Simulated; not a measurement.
The system is InAs.

```
In As
1.0
     4.31140    0.00000    0.00000
    -2.15570    3.73378    0.00000
     0.00000    0.00000    7.08879
In As
2 2
Direct
  0.33333 0.66667 0.00059
  0.66667 0.33333 0.50059
  0.33333 0.66667 0.37491
  0.66667 0.33333 0.87491
```

Measurements of this composition are mostly on another form, of space group No. 216.

Program: an electronic-structure code. Alike in all runs: potentials or basis built-in PAW; cell as given.

Problem. Order these runs on this cell by their pressure, lowest first.
A. level LDA; spin SOC, no magnetisation; k mesh 5 × 5 × 3; cutoff (eV) 420; smearing fermi-dirac 0.05 eV; points for each segment of the path 14
B. level BLYP; spin off; k mesh 7 × 7 × 4; cutoff (eV) 420; smearing fermi-dirac 0.05 eV; points for each segment of the path 14
C. level r2SCAN; spin SOC, no magnetisation; k mesh 5 × 5 × 3; cutoff (eV) 500; smearing fermi-dirac 0.05 eV; points for each segment of the path 14
D. level PBE; spin off; k mesh 7 × 7 × 4; cutoff (eV) 420; smearing gaussian 0.012 eV

Solution. A (-2.2 GPa), C (0.0 GPa), D (2.0 GPa), B (5.0 GPa).

Caveats: the PAW data sets come from PBE, with cores solved anew for the run's functional, which leaves a small shift of forces and pressure (some runs).

Wall time of the runs with 4 atoms in the input: PBE single point, 10 s; BLYP band structure, 26 s; LDA band structure with spin-orbit coupling, 2.7 min; r2SCAN band structure with spin-orbit coupling, 4.7 min. They ran on 2 threads of Intel Xeon at 2.5 GHz (Skylake/Cascade Lake). This isn't a like-for-like benchmark. The hosts were shared with other jobs. The program was a development build.
